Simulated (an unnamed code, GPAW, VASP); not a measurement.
One calculation of YN, 3 ways

```xyz
2
Lattice="0.0000 2.4385 2.4385 2.4385 0.0000 2.4385 2.4385 2.4385 0.0000" Properties=species:S:1:pos:R:3 pbc="T T T"
Y     0.0000    0.0000    0.0000
N     2.4385    2.4385    2.4385
```

Alike in all runs: task single point; functional PBE; k mesh 9 × 9 × 9; occupations gaussian, width 0.1 eV; no spin polarisation; no spin-orbit coupling. Pressure is positive in compression and, in plane waves, holds the error of the finite cutoff.

```csv
program and potentials,plane-wave cutoff (eV),notes,pressure (GPa)
"unnamed code, all-electron LAPW, scalar-relativistic",-,-,2.98
"GPAW, GPAW PAW data sets (gpaw-data 1.2.1)",800,-,1.74
"VASP, PBE PAW files N, Y_sv, release 54, 520 eV",520,-,2.76
```

The pressure spans 1.74 (GPAW, GPAW PAW data sets (gpaw-data 1.2.1)) to 2.98 GPa (unnamed code, all-electron LAPW, scalar-relativistic), with all-electron results at 2.98.

The functional is the same throughout but for its coding, so the spread measures potentials, basis and numerics; runs on potential files found faulty are left out.

All three runs give a positive pressure, so they agree that rocksalt YN at this volume is compressed relative to its PBE equilibrium and would expand if relaxed. The cell is close to the experimental one, so the sign fits the usual tendency of PBE to bind solids slightly too weakly and overestimate their lattice constants. Bonding between formally Y³⁺ and N³⁻ is strongly ionic, with some N 2p–Y 4d covalency, and makes the lattice stiff. Pressures of this size therefore correspond to only a small linear expansion, and the differences between the codes to a smaller one still.

VASP, at 2.76 GPa, lies close to the all-electron 2.98 GPa, while GPAW is clearly lower at 1.74 GPa despite its higher cutoff, which probably reflects the construction of its data sets and how quickly each converges. The direction of relaxation is thus robust, but its extent depends somewhat on the implementation. A single volume doesn't fix the equilibrium lattice constant or the bulk modulus.

How long it took:

|  | unnamed code | GPAW | VASP |
| --- | --- | --- | --- |
| wall time | 5 s | - | - |
| run on | 1 thread | 1 thread | 1 core |
| processor | Arm Neoverse V2 | Arm Neoverse V1 | Intel Xeon 6975P-C (Granite Rapids) |
| launch command | `dft run input.yaml --threads 1 --pin off --max-ram 3072MiB --backend cpu --events-out ev --progress --plain --runs-dir out` | `OMP_NUM_THREADS=1 python run.py` | `mpirun -np 1 vasp_std > vasp.out` |

Each time is that of a single run on a host shared with other jobs, which can slow it. A run may also have computed things that aren't shown. The unnamed code was a development build.
